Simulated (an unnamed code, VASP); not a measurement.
Given: the input of a run of the unnamed code on HgSe.

File input.yaml:

```yaml
crystal:
  lattice:
    - [0.0, 3.039, 3.039]
    - [3.039, 0.0, 3.039]
    - [3.039, 3.039, 0.0]
  atoms:
    - { symbol: Hg, position: [0.0, 0.0, 0.0] }
    - { symbol: Se, position: [0.75, 0.75, 0.75] }
hamiltonian:
  xc: pbe
  pseudopotentials: { kind: paw }
kpoints:
  mp_grid: { grid: [8, 8, 8] }
scf:
  occupations: { method: gaussian, width: 0.014 }
output:
  forces: true
  stress: true
  eigenvalues: true
```

Potentials or basis: unnamed-code PAW.

Run with:

```bash
$ dft run input.yaml --threads 2 --pin off --max-ram 5632MiB --backend cpu --events-out ev --progress --plain --runs-dir out
```

Problem. Set up the same calculation for VASP 6.6.1. Potentials there: VASP PAW PBE potentials, release 64 (Hg, Se).

Solution. As run (the cutoff follows the program's own potentials):

File INCAR:

```
PREC = Accurate
ENCUT = 520
EDIFF = 1E-7
ISMEAR = 0
SIGMA = 0.014
LREAL = False
LASPH = True
NELM = 60
ALGO = Fast
ISIF = 2
LWAVE = False
LCHARG = False
GGA = PE
```

File KPOINTS:

```
regular mesh
0
Gamma
  8 8 8
```

POSCAR

```
HgSe
1.0
    0.0000000000      3.0390000000      3.0390000000
    3.0390000000      0.0000000000      3.0390000000
    3.0390000000      3.0390000000      0.0000000000
Hg Se
1 1
Direct
    0.0000000000      0.0000000000      0.0000000000
    0.7500000000      0.7500000000      0.7500000000
```

Potentials or basis: VASP PAW PBE potentials, release 64 (Hg, Se).

Launch:

```sh
$ cat potpaw_PBE.64/Hg/POTCAR potpaw_PBE.64/Se/POTCAR > POTCAR
$ mpirun -np 1 vasp_std > vasp.out
```

Both were run:

|  | VASP | unnamed code | unnamed code less VASP |
| --- | --- | --- | --- |
| gap on the k mesh at the Fermi level (eV) | none | none | - |
| pressure (GPa) | 5.0 | 4.7 | -0.30 |

A gap of «none» marks a metal or a gap that the smearing closes. The two sets of potentials don't hold the same shells in valence.

The runs have no spin-orbit coupling, so splittings on Hg are missing.

Cost of the runs:

- unnamed code: 2.6 s of wall time on 2 threads of an Intel Xeon at 2.5 GHz (Skylake/Cascade Lake), started by `dft run input.yaml --threads 2 --pin off --max-ram 5632MiB --backend cpu --events-out ev --progress --plain --runs-dir out`.

Each run was timed once on a host shared with other jobs, which can slow it. A run may also have computed things that aren't shown. The unnamed code was a development build. These times show the scale of the cost.
